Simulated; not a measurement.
MnBr2 under changes of volume

One of the cells (26.075 Å³/atom); the others are scaled copies at fixed shape and fractional positions:

```
Br Mn
1.0
     3.82000    0.00000    0.00000
    -1.91000    3.30822    0.00000
     0.00000    0.00000    6.19000
Br Mn
2 1
Direct
  0.66667 0.33333 0.75000
  0.33333 0.66667 0.25000
  0.00000 0.00000 0.00000
```

| Quantity | Value |
| --- | --- |
| Program | unnamed code |
| Functional | PBEsol |
| Potentials or basis | built-in PAW |
| Cutoff | 420 eV (not typed: the program's choice for these potentials) |
| k mesh | 8 × 8 × 5 |
| Occupations | fermi-dirac, width 0.05 eV |
| Spin | collinear spin, ferromagnetic start |
| Starting moments | [0.0, 0.0, 4.0] μB |

```csv
volume (Å³/atom),energy over the lowest point (meV/atom),pressure (GPa),gap on the mesh (eV),largest force (eV/Å)
24.511,?,?,?,?
25.032,0.00,0.4,1.20,0.175
25.554,0.24,-0.5,1.28,0.292
26.075,3.46,-1.4,1.36,0.399
26.597,9.33,-2.2,1.43,0.499
27.118,17.57,-2.9,1.50,0.591
27.640,27.92,-3.5,1.57,0.676
```

Question: What does the run at 24.511 Å³/atom give?

Answer: Energy over the lowest point 3.09 meV/atom; pressure 1.5 GPa; gap on the mesh 1.11 eV; largest force 0.049 eV/Å.

Worked out: A Birch-Murnaghan fit of order 3 (a polynomial in V^(-2/3)) to the other rows has its minimum at 25.25 Å³/atom with B0 = V·E''(V) = 47 GPa and B' = 4.6 at fixed shape and positions, which overstates the stiffness. It gives 3.10 meV/atom at 24.511 Å³/atom, against the run's 3.09, and -dE/dV = 1.5 GPa, against 1.5. A straight line through the other rows of the gap, of slope 3.72 eV per unit of ln V, extrapolates to 1.12 eV, against the run's 1.11.

Energies are extrapolated to zero smearing.

Caveats: odd divisions of the mesh miss points on the zone boundary, where band edges often lie, so the gap on the mesh can be too wide; the cell's inner coordinates are idealised or old, which leaves forces on the atoms; this functional lacks dispersion, which binds the layers, so the pressure and a relaxed spacing across them are unreliable; the PAW data sets come from PBE, with cores solved anew for the run's functional, which leaves a small shift of forces and pressure.

A mesh can miss the band edges. Spin-orbit coupling on Br is left out.

Run times: 7 timed runs behind this (PBEsol single point; inputs of 3 atoms) took 6.8 to 9.9 s of wall time each (median 8.4 s), on 2 threads of AMD EPYC 7R43 (Zen 3). Launch command: `dft run input.yaml --threads 2 --pin off --max-ram 5632MiB --backend cpu --events-out ev --progress --plain --runs-dir out`. The hosts were shared with other jobs. The program was a development build.
